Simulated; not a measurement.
Runs of the program on CaMn2P2. It takes space group P-3m1 (No. 164, trigonal). The conventional cell has a = 3.795 Å, b = 3.795 Å, c = 6.782 Å, α = 90.00°, β = 90.00°, γ = 120.00°. Mn (site symmetry 3m) is surrounded by 4 P at 2.27 to 2.30 Å. Ca (site symmetry -3m) is surrounded by 6 P at 2.91 Å. Around P (site symmetry 3m) lie 4 Mn at 2.27 to 2.30 Å. The cell is a database's computed one.

```csv
task,level,cell,points for each segment of the path,gap on the mesh (eV),pressure (GPa),moment (μB),relaxed volume (Å³/atom),largest force (eV/Å)
relaxation of cell and atoms,PBEsol+D4,relaxed,-,-,0.0,3.35,15.83,-
relaxation of cell and atoms,RPBE+D4,relaxed,-,-,0.0,3.78,(b),-
relaxation of cell and atoms,BLYP,relaxed,-,-,0.0,4.27,17.76,-
band structure,RPBE,as given,14,none,3.0,4.07,-,0.15
relaxation of cell and atoms,revPBE+D3(BJ),relaxed,-,none,0.0,3.63,15.94,-
band structure,PBEsol,as given,14,none,(a),3.74,-,0.32
relaxation of cell and atoms,RPBE,relaxed,-,-,0.0,4.41,17.53,-
relaxation of cell and atoms,revPBE,relaxed,-,-,0.0,4.27,(c),-
```

Alike in all rows: potentials or basis built-in PAW; spin collinear, ferromagnetic start; k mesh 8 × 8 × 4; cutoff (eV) 420; smearing fermi-dirac 0.05 eV.

**Question.** Estimate the missing entries.

**Answer.** (a) -5.2; (b) 16.31; (c) 17.34.

Caveats: only a ferromagnetic start was run, and an antiferromagnetic order may lie lower in energy; the PAW data sets come from PBE, with cores solved anew for the run's functional, which leaves a small shift of forces and pressure; the plane-wave basis is chosen anew once the cell has moved, so the energies of steps on either side of that aren't comparable (some runs); pairwise dispersion overbinds metals, which lowers pressure and volume (some runs).

A gap of «none» marks a metal or a gap under the smearing width.

Runs at the PBE level aren't shown here.

Run times: 8 timed runs behind this (inputs of 5 atoms) took 44 s to 1.9 min of wall time each (median 79 s), on 2 threads of Intel Xeon at 2.5 GHz (Skylake/Cascade Lake). Among them: RPBE band structure, 44 s; PBEsol band structure, 45 s; PBEsol+D4 cell relaxation, 78 s; revPBE cell relaxation, 80 s; RPBE+D4 cell relaxation, 1.7 min; revPBE+D3(BJ) cell relaxation, 1.9 min. Each time covers all that its run computed. The hosts were shared with other jobs. The program was a development build.
